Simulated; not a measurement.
## LiBr: the effect of functional

The system is LiBr.

```xyz
2
Lattice="0.0000 2.7689 2.7689 2.7689 0.0000 2.7689 2.7689 2.7689 0.0000" Properties=species:S:1:pos:R:3 pbc="T T T"
Br    2.7689    2.7689    2.7689
Li    0.0000    0.0000    0.0000
```

The cell isn't the ideal one: volume scaled by 1.02.

Alike in all runs:

* Program: an electronic-structure code
* Task: single point
* Potentials or basis: all-electron LAPW, scalar-relativistic
* Basis error allowed: 0.001 eV/atom
* k mesh: 8 × 8 × 8
* Occupations: fermi-dirac, width 0.05 eV
* Spin: no spin polarisation

**Question.** One run gave: gap on the mesh 4.68 eV; pressure -1.7 GPa. Which functional did it use?
A. PBEsol
B. r2SCAN
C. LDA

**Answer.** A.

| functional | cutoff | gap on the mesh (eV) | pressure (GPa) |
| --- | --- | --- | --- |
| LDA | 140 eV (chosen from the basis error) | 4.56 | -3.2 |
| PBEsol | 139 eV (chosen from the basis error) | 4.68 | -1.7 |
| r2SCAN | 139 eV (chosen from the basis error) | 5.73 | -0.8 |

Runs at the PBE level aren't shown here.

Wall-clock times with 2 atoms in the input: LDA single point, 2.1 s; PBEsol single point, 2.2 s; r2SCAN single point, 3.1 s. They ran on one thread of Intel Xeon Platinum 8488C (Sapphire Rapids). The times give a sense of scale, and aren't a controlled comparison. The hosts were shared, and the program was a development build.
